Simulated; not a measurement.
Runs of the program on MoSeS. The cell holds a slab with vacuum, 6 atoms: a = 3.250 Å, b = 3.250 Å, c = 22.182 Å, α = 90.00°, β = 90.00°, γ = 120.00°.

| level | cutoff (eV) | gap on the mesh (eV) | relaxed volume (Å³/atom) |
| --- | --- | --- | --- |
| PBEsol | 420 | (b) | 32.66 |
| r2SCAN | 500 | 0.76 | 33.82 |
| revPBE | 420 | 0.56 | (a) |
| BLYP | 420 | 0.44 | 36.49 |
| LDA | 420 | (c) | 32.03 |

Alike in all rows: task relaxation of cell and atoms; potentials or basis built-in PAW; no spin polarisation; cell relaxed; k mesh 9 × 9 × 2; smearing fermi-dirac 0.05 eV.

**Question.** Fill in the values left out.

**Answer.** (a) 36.68; (b) 0.88; (c) 0.89.

Caveats: odd divisions of the mesh miss points on the zone boundary, where band edges often lie, so the gap on the mesh can be too wide; the plane-wave basis is chosen anew once the cell has moved, so the energies of steps on either side of that aren't comparable; the PAW data sets come from PBE, with cores solved anew for the run's functional, which leaves a small shift of forces and pressure; without dispersion, layers of such crystals drift apart on relaxing, which shifts levels and gaps; volumes and pressures include the vacuum.

A k mesh can miss the band edges, and the runs leave out spin-orbit coupling on Mo, Se.

Runs at the PBE level aren't shown here.

Wall times with 6 atoms in the input: LDA cell relaxation, 72 s; PBEsol cell relaxation, 77 s; r2SCAN cell relaxation, 1.7 min; revPBE cell relaxation, 2.1 min; BLYP cell relaxation, 4 min. They ran on 2 threads of Arm Neoverse V2. The times give a sense of scale, and aren't a controlled comparison. The hosts were shared, so the times are rough. The program was a development build.
